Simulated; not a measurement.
EuMg2Sb2:

```
Eu Sb Mg
1.0
     4.69500    0.00000    0.00000
    -2.34750    4.06599    0.00000
     0.00000    0.00000    7.72400
Eu Sb Mg
1 2 2
Direct
  0.00000 0.00000 0.00000
  0.33333 0.66667 0.25290
  0.66667 0.33333 0.74710
  0.66667 0.33333 0.36920
  0.33333 0.66667 0.63080
```

Base run:

* Program: an electronic-structure code
* Functional: LDA
* Potentials or basis: all-electron LAPW, scalar-relativistic
* Cutoff: 184 eV (chosen from the basis error)
* Basis error allowed: 0.002 eV/atom
* k mesh: 7 × 7 × 4
* Occupations: fermi-dirac, width 0.05 eV
* Spin: collinear spin, ferromagnetic start
* Starting moments: [7.0, 0.0, 0.0, 0.0, 0.0] μB

Its results: pressure -2.8 GPa; net moment 7.00 μB per cell; site moments Eu +6.94; Sb -0.02; Mg -0.00 μB; largest force 0.147 eV/Å.

The run is repeated on the same cell with these changes: functional from LDA to PBEsol. What comes out?

Pressure -1.3 GPa; net moment 7.00 μB per cell; site moments Eu +6.94; Sb -0.03; Mg -0.00 μB; largest force 0.185 eV/Å.

PBEsol binds less tightly than LDA, so the same cell stands under more pressure.

Caveats: an open f shell can end in a state above the lowest; a cell with one magnetic atom can't hold antiferromagnetic order, which such compounds often take.

Wall-clock times with 5 atoms in the input: LDA band structure, 1.9 min; PBEsol band structure, 2.1 min. They ran on 4 threads of Intel Xeon at 2.5 GHz (Skylake/Cascade Lake). The times give a sense of scale, and aren't a controlled comparison. The hosts were shared with other jobs. The program was a development build.
